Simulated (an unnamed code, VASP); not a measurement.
## Cr in VASP and in the unnamed code

```
Cr
1.0
     0.00000    1.84000    1.84000
     1.84000    0.00000    1.84000
     1.84000    1.84000    0.00000
Cr
1
Direct
  0.00000 0.00000 0.00000
```

This isn't the form of Cr at room conditions, which is bcc.

Alike in both runs: task single point; functional PBEsol; k mesh 24 × 24 × 24; occupations gaussian, width 0.15 eV; no spin polarisation.

|  | VASP | unnamed code |
| --- | --- | --- |
| version | VASP 6.6.1 | unnamed code |
| potentials or method | VASP PAW PBE potentials, release 64 (Cr_pv) | scalar-relativistic, plane waves, PAW |
| plane-wave cutoff (eV) | 520 | 420 |
| valence electrons in the cell | 12 | 14 |

```tsv
	VASP	unnamed code	unnamed code less VASP
gap on the k mesh at the Fermi level (eV)	none	none	-
pressure (GPa)	-18.6	-18.2	+0.38
```

A gap of «none» marks a metal or a gap that the smearing closes. The two sets of potentials don't hold the same shells in valence.

Caveats: so large a pressure means that the cell lies far from this level's equilibrium, or that cutoff or potentials fall short (VASP); the potentials were made for another functional, which shifts forces and pressure (VASP); the run has no spin polarisation. Spin polarisation is off, so any magnetic state and its effect on volume and gap are missing.

Run times:

- unnamed code: 4 s of wall time on 1 thread (processor not recorded), started by `dft run input.yaml --threads 1 --pin off --max-ram 1228MiB --backend cpu --events-out ev --progress --plain --runs-dir out`.

Each time is that of a single run on a host shared with other jobs, which can slow it. A time includes anything else that the run computed. The unnamed code was a development build. These times show the scale of the cost.
